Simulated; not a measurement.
All numbers below come from DFT r2SCAN, scalar-relativistic, plane waves, PAW. All cells share a 500 eV cutoff and Γ-centred k meshes spaced at most 0.3 Å⁻¹ (0.19 for metals, 2π included).

These are static lattice energies at zero pressure. Only the structures computed here compete, so a lower one can exist. The k mesh leaves about 4 meV/atom of noise in metals. No run is spin-polarised.

15 distinct structures were compared, and only named types are asked about.

(1) Which is lower for Li, the omega or the fcc structure, and by how much?

(2) Which is lower for Li, the simple hexagonal or the samarium (9R) structure, and by how much?

(3) Which is lower for Li, the simple hexagonal or the hcp structure, and by how much?

Answers

(1) The fcc structure, by 15 meV/atom. It takes 21.0 Å³/atom against 21.0.

(2) The samarium (9R) structure, by 69 meV/atom. It takes 21.0 Å³/atom against 21.0.

(3) The hcp structure, by 68 meV/atom. It takes 21.0 Å³/atom against 21.0.

Timing: 28 of the runs behind this (r2SCAN cell relaxation) took 1 s to 8.7 min of wall time each (median 34 s), on 1 to 4 threads of various AMD EPYC, Arm Neoverse and Intel Xeon processors (where recorded). Some hosts were shared with other jobs. The program was a development build.
